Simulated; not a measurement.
# CuCl: response to strain

Aim: deform CuCl (zz strain of -1 %) and compute stress, forces and field gradients with LAPW, PAW and all-electron datasets made for the crystal.

Computed with an electronic-structure code (DFT PBE, scalar-relativistic, unless a step's input says otherwise).

### Step 1. The starting structure

It takes space group P6_3mc (No. 186, hexagonal). The conventional cell has a = 3.910 Å, b = 3.910 Å, c = 6.420 Å, α = 90.00°, β = 90.00°, γ = 120.00°. Cu (site symmetry 3m) has 4 Cl at 2.38 to 2.47 Å as nearest neighbours. Around Cl (site symmetry 3m) lie 4 Cu at 2.38 to 2.47 Å.

As a file:

```
Cu Cl
1.0
     3.91000    0.00000    0.00000
    -1.95500    3.38616    0.00000
     0.00000    0.00000    6.42000
Cu Cl
2 2
Direct
  0.33333 0.66667 0.00000
  0.66667 0.33333 0.50000
  0.33333 0.66667 0.38500
  0.66667 0.33333 0.88500
```

Atoms are numbered in the order of the input: Cu1, Cu2, Cl3, Cl4.

### Step 2. After the deformation

Space group P6_3mc before, P6_3mc after.

### Step 3. All-electron LAPW

Contents of input.yaml:

```yaml
crystal:
  lattice:
    - [3.9100002906, 0.0, 0.0]
    - [-1.9550001453, 3.3861595805, 0.0]
    - [0.0, 0.0, 6.3558]
  atoms:
    - { symbol: Cu, position: [0.3333333333, 0.6666666667, 0.0] }
    - { symbol: Cu, position: [0.6666666667, 0.3333333333, 0.5] }
    - { symbol: Cl, position: [0.3333333333, 0.6666666667, 0.385] }
    - { symbol: Cl, position: [0.6666666667, 0.3333333333, 0.885] }
kpoints:
  mp_grid: { grid: [12, 12, 7] }
  band_path:
    path:
      - [0.0, 0.0, 0.0]
      - [0.5, 0.0, 0.0]
      - [0.3333333333, 0.3333333333, 0.0]
      - [0.0, 0.0, 0.0]
      - [0.0, 0.0, 0.5]
      - [0.5, 0.0, 0.5]
      - [0.3333333333, 0.3333333333, 0.5]
      - [0.0, 0.0, 0.5]
      - [0.5, 0.0, 0.5]
    npoints: 5
scf:
  occupations: { method: fermi_dirac, width: 0.03 }
hamiltonian:
  xc: pbe
  pseudopotentials: { kind: all_electron, lapw: { basis_error: 0.001 } }
output:
  forces: true
  stress: true
  eigenvalues: true
```

On the command line:

```
$ dft run input.yaml --threads 1 --pin off --max-ram 6144MiB --backend cpu --events-out ev --progress --plain --runs-dir out
```

Output:

```text
LAPW: plane waves up to 8.542 Å⁻¹, error target 1.0e-3 eV per atom; small_component_spin mean_spin; Cl in spheres of 1.063 Å, 15 of its electrons in bands, Dirac shells []; Cu in spheres of 1.310 Å, 19 of its electrons in bands, Dirac shells []
Engine: dft
Pseudopotentials: kind: all_electron
Pseudopotential: Cu, LAPW, valence charge 19, Koelling and Harmon's equation, gaussian nucleus
Pseudopotential: Cl, LAPW, valence charge 15, Koelling and Harmon's equation, gaussian nucleus
Functional definition: PBE
  parameter kappa = 0.804
  parameter beta = 0.06672455060314922
  exchange = pbe_x(kappa = kappa, mu = beta*pi^2/3)
  correlation = pbe_c(beta = beta)
Crystal: 4 atoms, lattice volume = 84.150 Å³
Basis set: ecut = 277.9930601643393 eV, 893 PW (Γ), exchange–correlation at level 2
Bands: 41, of which v1, the nominal top of the filled ones, is band 34 counted from 1 (33 counted from 0)
Symmetry: 12 space group operations
Space group: P63mc (ITA 186), of the structure as read, at distance tolerance 4.4e-5 Å
k-points: 76 of 1008 (time reversal used)
Non-local potential: Cu, projectors of the file, none
Non-local potential: Cl, projectors of the file, none
Initial density: superposition of atomic densities (chi_scale 0.1, normalization cell, long waves kept (reshape's long-wave potential 0.00 eV rms))
Initial wavefunctions: plane waves of lowest kinetic energy (no species holds an atomic orbital)
Functional: x = pbe(κ = 0.804, μ = 0.2195149727645171), c = pbe(β = 0.06672455060314922)
iter 1 solved again at ethr=1.00e-3 eV; its pass at ethr=1.00e-1 eV (dr2=6.80e-1 eV) is discarded
SCF iter   1: F=—  HF=-115186.521785 eV  |F-HF|=—  |Δ(HF+E_count)|=         —  Δρ=2.28e-2  dr2=6.82e-1  ethr=1.00e-3  ⟨swp⟩=2.0  Hψ=21193  notcnv=0
preconditioner: auto → none  [metal: Δε(μ)=0.049 eV  Ē_g=9.399 eV  σ=0.030 eV  W_gap=0.35  n_scr=22 (ndim 8)  ℏωp=24.3 eV  f_vac=0.196  D(μ)=0.16/eV (n_scr^D=0)  sad-step TF]
SCF iter   2: F=—  HF=-115186.573177 eV  |F-HF|=—  |Δ(HF+E_count)|=   5.14e-2  Δρ=1.03e-2  dr2=1.36e-1  ethr=1.00e-3  ⟨swp⟩=3.0  Hψ=10465  notcnv=0
preconditioner: auto → Resta (q_TF=auto, 2.633 Å⁻¹)  ε∞=6.7  [insulator: Δε(μ)=1.201 eV  Ē_g=10.188 eV  σ=0.030 eV  W_gap=1.00  n_scr=22 (ndim 8)  ℏωp=24.3 eV  f_vac=0.198  D(μ)=0.00/eV (n_scr^D=0)  ε∞_Penn≈6.7]
SCF iter   3: F=—  HF=-115186.141935 eV  |F-HF|=—  |Δ(HF+E_count)|=   4.31e-1  Δρ=9.86e-3  dr2=1.29e-1  ethr=2.01e-4  ⟨swp⟩=3.0  Hψ=10227  notcnv=0
SCF iter   4: F=—  HF=-115186.119267 eV  |F-HF|=—  |Δ(HF+E_count)|=         —  Δρ=3.99e-3  dr2=2.19e-2  ethr=1.89e-4  ⟨swp⟩=2.0  Hψ=9500  notcnv=0
the basis was enlarged: its passes take 423.0 KiB over the memory plan, 1 of 1 planned eigensolver slots
iter 5 solved again at ethr=1.84e-6 eV; its pass at ethr=3.22e-5 eV (dr2=1.25e-3 eV) is discarded
SCF iter   5: F=—  HF=-115186.123699 eV  |F-HF|=—  |Δ(HF+E_count)|=   4.43e-3  Δρ=1.05e-3  dr2=1.25e-3  ethr=1.84e-6  ⟨swp⟩=2.0  Hψ=15885  notcnv=0
SCF iter   6: F=—  HF=-115186.123680 eV  |F-HF|=—  |Δ(HF+E_count)|=   1.86e-5  Δρ=3.22e-4  dr2=1.62e-4  ethr=1.84e-6  ⟨swp⟩=3.0  Hψ=9552  notcnv=0
SCF iter   7: F=—  HF=-115186.124042 eV  |F-HF|=—  |Δ(HF+E_count)|=   3.62e-4  Δρ=7.27e-5  dr2=3.82e-6  ethr=2.39e-7  ⟨swp⟩=3.0  Hψ=10424  notcnv=0
SCF iter   8: F=—  HF=-115186.124052 eV  |F-HF|=—  |Δ(HF+E_count)|=   9.61e-6  Δρ=2.32e-5  dr2=8.30e-7  ethr=5.62e-9  ⟨swp⟩=3.0  Hψ=10305  notcnv=0
SCF iter   9: F=—  HF=-115186.124052 eV  |F-HF|=—  |Δ(HF+E_count)|=   3.52e-7  Δρ=9.21e-6  dr2=1.28e-7  ethr=1.22e-9  ⟨swp⟩=3.0  Hψ=9455  notcnv=0
SCF iter  10: F=-115186.124052 eV  HF=-115186.124052 eV  |F-HF|=3.67e-9  |Δ(HF+E_count)|=   1.40e-8  Δρ=2.17e-6  dr2=6.45e-9  ethr=1.89e-10  ⟨swp⟩=3.0  Hψ=10016  notcnv=0
SCF 1 converged in 10 iterations: F = -115186.124052 eV  dr2 = 6.45e-9
NSCF: frozen V_eff on 41 k-points
SCF converged after 10 iterations
Free energy (F): -115186.124052 eV
Harris-Foulkes:  -115186.124052 eV  (|F-HF|=3.67e-9)
Internal energy: -115186.124050 eV  (E = F + TS)
E sigma→0 (E₀):  -115186.124051 eV
Entropy (-TS):   -0.000002 eV (-0.000 meV/atom)
Fermi energy:    7.211781 eV
--- Per-component energies (eV) ---
  E_band       = -4168.412482
  E_kinetic    = 116859.514889
  E_xc         = -5217.358501
  E_electrostatic = -226828.280438  (all electrons and nuclei)
  E_smearing   = -0.000002  (= −TS)
  E_closure    = 0.000000  (closes the sum)
  E_atoms      = -115173.518009  (free atoms, spherical and without spin; not in F)
  Σ components = -115186.124052   (vs F -115186.124052, Δ=0.00e0)
  Basis errors (estimates in eV, not in F): energy 4.5e-4 per atom: plane waves 4.1e-4 (2.5e-4 summed), levels above the bands 2.1e-99, relativity 1.2e-7, radial functions 4.4e-5, core shells 2.7e-11; eigenvalues (radial functions only) 1.0e-6; not estimated: angular momenta, meshes, grids; target (lapw.basis_error) 1.0e-3; muffin-tin radii Cl 1.063 Å, Cu 1.310 Å
--- Forces (eV/Å), atoms counted from 1 ---
  atom   1  Cu     0.00000000     0.00000000     0.04561298
  atom   2  Cu    -0.00000000    -0.00000000     0.04561298
  atom   3  Cl    -0.00000000     0.00000000    -0.04561173
  atom   4  Cl     0.00000000    -0.00000000    -0.04561173
  max |Σ_I F_I| component: 2.51e-6 eV/Å
--- Stress (GPa, compression-positive) ---
       -2.085742       0.000000       0.000000
       -0.000000      -2.085742       0.000000
        0.000000       0.000000      -2.101588
  P = ⅓ Tr σ = -2.0910 GPa (-20.910 kbar)
--- Band table (eV; the first three rows and the last of 76) ---
  k-point 0: bands = ["-240.5982", "-240.5982", "-179.5222", "-179.5222", "-179.5222", "-179.5222", "-179.5145", "-179.5145", "-103.9825", "-103.9825", "-61.4147", "-61.4147", "-61.4146", "-61.4146", "-61.4111", "-61.4108", "-9.8340", "-9.4495", "0.7038", "2.1236", "2.1236", "2.1843", "2.1843", "2.3717", "5.5266", "5.5266", "5.7107", "5.7107", "5.7750", "6.5137", "6.5137", "6.7437", "6.9503", "6.9503", "7.4080", "9.4531", "13.5055", "13.5055", "13.5578", "13.8358", "14.4588"]
  k-point 1: bands = ["-240.5982", "-240.5982", "-179.5222", "-179.5222", "-179.5222", "-179.5222", "-179.5145", "-179.5145", "-103.9825", "-103.9825", "-61.4147", "-61.4147", "-61.4146", "-61.4146", "-61.4111", "-61.4108", "-9.8160", "-9.4697", "0.7681", "2.1260", "2.1260", "2.1807", "2.1807", "2.2577", "5.5382", "5.5382", "5.7049", "5.7049", "5.8196", "6.5319", "6.5319", "6.6349", "6.9262", "6.9262", "7.6603", "9.4449", "13.3819", "13.5161", "13.5161", "13.6106", "14.3607"]
  k-point 2: bands = ["-240.5982", "-240.5982", "-179.5222", "-179.5222", "-179.5222", "-179.5222", "-179.5145", "-179.5145", "-103.9825", "-103.9825", "-61.4147", "-61.4147", "-61.4147", "-61.4147", "-61.4111", "-61.4109", "-9.7652", "-9.5257", "0.9545", "1.9667", "2.1330", "2.1330", "2.1708", "2.1708", "5.5695", "5.5695", "5.6863", "5.6863", "5.9411", "6.4628", "6.5853", "6.5853", "6.8596", "6.8596", "8.1884", "9.3877", "12.9981", "13.1398", "13.5651", "13.5651", "14.1305"]
  k-point 75: bands = ["-240.5982", "-240.5982", "-179.5222", "-179.5222", "-179.5222", "-179.5222", "-179.5145", "-179.5145", "-103.9825", "-103.9825", "-61.4149", "-61.4149", "-61.4148", "-61.4148", "-61.4109", "-61.4109", "-9.3551", "-9.3551", "0.8879", "0.8879", "1.4683", "1.5654", "2.3155", "2.3155", "5.4370", "5.4713", "5.6892", "5.6892", "5.8796", "5.8991", "5.8991", "5.9113", "6.2090", "6.2090", "11.1970", "11.1970", "12.4545", "12.8237", "12.8237", "12.8600", "16.0837"]
```

Run time: 65 s. Hardware: 1 thread of Intel Xeon 6975P-C (Granite Rapids), shared host; peak memory 0.64 GiB.

Result: pressure -2.09 GPa; gap 0.46 eV, direct at Γ; largest force 0.046 eV/Å.

### Step 4. PAW with frozen cores

Contents of input.yaml:

```yaml
crystal:
  lattice:
    - [3.9100002906, 0.0, 0.0]
    - [-1.9550001453, 3.3861595805, 0.0]
    - [0.0, 0.0, 6.3558]
  atoms:
    - { symbol: Cu, position: [0.3333333333, 0.6666666667, 0.0] }
    - { symbol: Cu, position: [0.6666666667, 0.3333333333, 0.5] }
    - { symbol: Cl, position: [0.3333333333, 0.6666666667, 0.385] }
    - { symbol: Cl, position: [0.6666666667, 0.3333333333, 0.885] }
kpoints:
  mp_grid: { grid: [12, 12, 7] }
scf:
  occupations: { method: fermi_dirac, width: 0.03 }
hamiltonian:
  xc: pbe
  pseudopotentials: { kind: paw }
output:
  forces: true
  stress: true
  eigenvalues: true
  efg: { contact_densities: true }
```

On the command line:

```
$ dft run input.yaml --threads 1 --pin off --max-ram 6144MiB --backend cpu --events-out ev --progress --plain --runs-dir out
```

Output:

```text
Engine: dft
Pseudopotentials: kind: paw
Pseudopotential: Cu, paw, valence charge 19, recommended cutoff 420 eV (normal)
Pseudopotential: Cl, paw, valence charge 7, recommended cutoff 420 eV (normal)
Functional definition: PBE
  parameter kappa = 0.804
  parameter beta = 0.06672455060314922
  exchange = pbe_x(kappa = kappa, mu = beta*pi^2/3)
  correlation = pbe_c(beta = beta)
Crystal: 4 atoms, lattice volume = 84.150 Å³
Basis set: ecut = 420 eV, 1665 PW (Γ), exchange–correlation on 54×54×90 points (8 copies of the dense FFT grid, shifted against one another)
Bands: 32, of which v1, the nominal top of the filled ones, is band 26 counted from 1 (25 counted from 0)
Symmetry: 12 space group operations
Space group: P63mc (ITA 186), of the structure as read, at distance tolerance 4.4e-5 Å
k-points: 76 of 1008 (time reversal used)
Non-local potential: Cu, projectors of the file, l = 0: 3, l = 1: 2, l = 2: 3, l = 3: 1
Non-local potential: Cl, projectors of the file, l = 0: 2, l = 1: 2, l = 2: 2
PAW form: soft (Blöchl's): semilocal exchange-correlation on the pseudo side does not see the compensation charge
PAW one-centre angular grid: Cu, 590 points (default); XC on 64 Gauss nodes
PAW one-centre angular grid: Cl, 110 points (default); XC on 64 Gauss nodes
Initial density: superposition of atomic densities (neutral atoms: chi_scale 0, normalization atom), corrected by the library's trained network
Initial wavefunctions: pseudopotential atomic-orbital guess
Functional: x = pbe(κ = 0.804, μ = 0.2195149727645171), c = pbe(β = 0.06672455060314922)
SCF iter   1: F=—  HF=-15410.820037 eV  |F-HF|=—  |Δ(HF+E_count)|=         —  Δρ=1.41e-3  dr2=1.02e-3  ethr=1.77e-3  ⟨swp⟩=6.5  Hψ=10506  notcnv=0  defer=1
preconditioner: auto → Resta (q_TF=auto, 2.518 Å⁻¹)  ε∞=7.7  [insulator: Δε(μ)=0.469 eV  Ē_g=9.359 eV  σ=0.030 eV  W_gap=1.00  n_scr=22 (ndim 8)  ℏωp=24.3 eV  f_vac=0.161  D(μ)=0.00/eV (n_scr^D=0)  ε∞_Penn≈7.7]
SCF iter   2: F=—  HF=-15410.820505 eV  |F-HF|=—  |Δ(HF+E_count)|=   4.68e-4  Δρ=9.26e-4  dr2=4.05e-4  ethr=1.96e-6  ⟨swp⟩=2.9  Hψ=5554  notcnv=0  defer=21
SCF iter   3: F=—  HF=-15410.820372 eV  |F-HF|=—  |Δ(HF+E_count)|=   1.33e-4  Δρ=3.63e-4  dr2=1.03e-4  ethr=7.79e-7  ⟨swp⟩=3.0  Hψ=4260  notcnv=0  defer=2
automatic band count: iteration 3 solves 31 bands in place of 32: the levels show a gap, and the empty bands left out lie too high to hold charge; the band table lists the bands solved (type scf.n_extra_bands for more)
SCF iter   4: F=—  HF=-15410.820397 eV  |F-HF|=—  |Δ(HF+E_count)|=   2.57e-5  Δρ=1.13e-4  dr2=1.60e-5  ethr=1.99e-7  ⟨swp⟩=2.4  Hψ=3403  notcnv=0  defer=2
SCF iter   5: F=—  HF=-15410.820406 eV  |F-HF|=—  |Δ(HF+E_count)|=   9.02e-6  Δρ=4.90e-5  dr2=3.11e-6  ethr=3.08e-8  ⟨swp⟩=2.0  Hψ=3428  notcnv=0  defer=2
SCF iter   6: F=—  HF=-15410.820409 eV  |F-HF|=—  |Δ(HF+E_count)|=   2.73e-6  Δρ=1.54e-5  dr2=2.11e-7  ethr=5.99e-9  ⟨swp⟩=2.0  Hψ=3458  notcnv=0  defer=2
SCF iter   7: F=-15410.820409 eV  HF=-15410.820409 eV  |F-HF|=1.71e-8  |Δ(HF+E_count)|=   2.44e-7  Δρ=5.51e-6  dr2=2.47e-8  ethr=1.92e-10  ⟨swp⟩=6.8  Hψ=10048  notcnv=0
SCF 1 converged in 7 iterations: F = -15410.820409 eV  dr2 = 2.47e-8
SCF converged after 7 iterations
Free energy (F): -15410.820409 eV
Harris-Foulkes:  -15410.820409 eV  (|F-HF|=1.71e-8)
Internal energy: -15410.820408 eV  (E = F + TS)
E sigma→0 (E₀):  -15410.820408 eV
Entropy (-TS):   -0.000002 eV (-0.000 meV/atom)
Fermi energy:    6.903815 eV
--- Per-component energies (eV) ---
  E_band       = -1067.785188
  E_kinetic    = 922.251401
  E_local      = -11943.781642  (includes V_loc(G=0)·N_el)
  E_nonlocal   = 875.694226
  E_hartree    = 5252.327201
  E_xc         = -386.643180
  E_vxc        = -466.239070  (∫ρ·V_xc dr)
  E_paw        = -4678.392428  (= ΣΔE_a)
  E_vpaw       = -960.348850  (= ΣTr[D̂ρ^β])
  E_aug_tail   = 0.000771  (compensation charges beyond the density's cutoff)
  E_ewald      = -5452.276757
  E_smearing   = -0.000002  (= −TS)
  E_closure    = 0.000000  (closes the sum)
  Σ components = -15410.820409   (vs F -15410.820409, Δ=0.00e0)
--- Forces (eV/Å), atoms counted from 1 ---
  atom   1  Cu     0.00000000     0.00000000     0.04535400
  atom   2  Cu     0.00000000    -0.00000000     0.04535400
  atom   3  Cl     0.00000000    -0.00000000    -0.04531945
  atom   4  Cl     0.00000000     0.00000000    -0.04531945
  max |Σ_I F_I| component: 6.91e-5 eV/Å
--- Stress (GPa, compression-positive) ---
       -2.116995       0.000000      -0.000000
       -0.000000      -2.116995       0.000000
        0.000000       0.000000      -2.129101
  P = ⅓ Tr σ = -2.1210 GPa (-21.210 kbar)
--- PAW observables at the nuclei: V_zz in 10²¹ V/m², potentials from the cell's mean, atoms counted from 1 ---
  atom   1  Cu V_zz =    +0.748863   η = 0.0000   by run symmetry: allowed
            electrostatic potential = -3753.586308 V   contact ρ = 147533.719916 e/Å³
  atom   2  Cu V_zz =    +0.748863   η = 0.0000   by run symmetry: allowed
            electrostatic potential = -3753.586308 V   contact ρ = 147533.719916 e/Å³
  atom   3  Cl V_zz =    -1.063454   η = 0.0000   by run symmetry: allowed
            electrostatic potential = -1773.895558 V   contact ρ = 24094.977897 e/Å³
  atom   4  Cl V_zz =    -1.063454   η = 0.0000   by run symmetry: allowed
            electrostatic potential = -1773.895558 V   contact ρ = 24094.977897 e/Å³
--- Band table (eV; the first three rows and the last of 76) ---
  k-point 0: bands = ["-104.2896", "-104.2895", "-61.7218", "-61.7218", "-61.7217", "-61.7217", "-61.7175", "-61.7172", "-10.1426", "-9.7573", "0.3954", "1.8164", "1.8164", "1.8775", "1.8775", "2.0647", "5.2182", "5.2182", "5.4023", "5.4023", "5.4665", "6.2055", "6.2055", "6.4361", "6.6426", "6.6426", "7.0998", "9.1451", "13.1950", "13.1950", "13.2495"]
  k-point 1: bands = ["-104.2896", "-104.2896", "-61.7218", "-61.7218", "-61.7217", "-61.7217", "-61.7175", "-61.7173", "-10.1246", "-9.7776", "0.4598", "1.8188", "1.8188", "1.8738", "1.8738", "1.9507", "5.2298", "5.2298", "5.3965", "5.3965", "5.5111", "6.2236", "6.2236", "6.3271", "6.6184", "6.6184", "7.3523", "9.1369", "13.0735", "13.2057", "13.2057"]
  k-point 2: bands = ["-104.2896", "-104.2896", "-61.7218", "-61.7218", "-61.7217", "-61.7217", "-61.7175", "-61.7173", "-10.0737", "-9.8337", "0.6464", "1.6595", "1.8259", "1.8259", "1.8639", "1.8639", "5.2611", "5.2611", "5.3779", "5.3779", "5.6326", "6.1547", "6.2771", "6.2771", "6.5517", "6.5517", "7.8805", "9.0796", "12.6897", "12.8302", "13.2551"]
  k-point 75: bands = ["-104.2895", "-104.2895", "-61.7219", "-61.7219", "-61.7219", "-61.7219", "-61.7174", "-61.7174", "-9.6628", "-9.6628", "0.5801", "0.5801", "1.1603", "1.2575", "2.0079", "2.0079", "5.1283", "5.1625", "5.3808", "5.3808", "5.5713", "5.5904", "5.5904", "5.6030", "5.9006", "5.9006", "10.8880", "10.8880", "12.1474", "12.5157", "12.5157"]
```

It took 7.9 s on 1 thread of Intel Xeon 6975P-C (Granite Rapids), shared host; peak memory 0.49 GiB.

Read from it: pressure -2.12 GPa; gap on the k mesh 0.46 eV; largest force 0.045 eV/Å; Vzz Cu1 0.75 (η = 0.00), Cl3 -1.06 (η = 0.00) (10²¹ V/m²).

(Part 1 of 2 ends here.)
